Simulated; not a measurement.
**Boltzmann transport of AlCu₃ at constant τ**

Method: DFT PBE, scalar-relativistic, plane waves, PAW. Settings: 420 eV plane-wave cutoff, Γ-centred 12×12×12 mesh, Fermi-Dirac smearing of 0.15 eV. No spin polarisation.

Relaxed structure:
```yaml
crystal:
  lattice:
    - [0.00000, 2.92781, 2.92781]
    - [2.92781, 0.00000, 2.92781]
    - [2.92781, 2.92781, 0.00000]
  atoms:
    - { symbol: Al, position: [0.00000, 0.00000, 0.00000] }
    - { symbol: Cu, position: [0.50000, 0.50000, 0.50000] }
    - { symbol: Cu, position: [0.25000, 0.25000, 0.25000] }
    - { symbol: Cu, position: [0.75000, 0.75000, 0.75000] }
```

In a metal these results depend on the k mesh and the smearing.

Constant relaxation time and rigid bands. The levels are interpolated over the whole zone and filled by a Fermi function at the stated temperature, with the chemical potential set by the electron count. Seebeck coefficients of a few μV/K are small differences and uncertain even in sign.

(1) Give the Drude plasma energies, the density of states at the chemical potential and σ/τ at 300 K.

(2) And the Seebeck coefficient (μV/K)?

Answers

(1)
- Plasma energy xx, yy, zz: 8.99, 8.99, 8.99 eV
- Density of states (thermally broadened): 1.10 states/eV/cell
- Conductivity over τ, xx, yy, zz: 16.5, 16.5, 16.5 ×10²⁰ (Ω·m·s)⁻¹

(2)
```csv
T (K),Sxx,Syy,Szz
300,-0.1,-0.1,-0.1
600,-0.1,-0.1,-0.1
900,-0.2,-0.2,-0.2
```

Whether AlCu3 exists in this form wasn't checked.

Time and hardware: 3 timed runs behind this took 1.9 s to 5.1 min of wall time each, on one thread of AMD EPYC 9R45 (Zen 5), where recorded. For example: PBE single point, 5.1 min. Launch command of the longest: `dft run input.yaml --threads 1 --pin off --max-ram 3072MiB --backend cpu --events-out ev --progress --plain --runs-dir out`. Some hosts were shared, so the times are rough. The program was a development build.
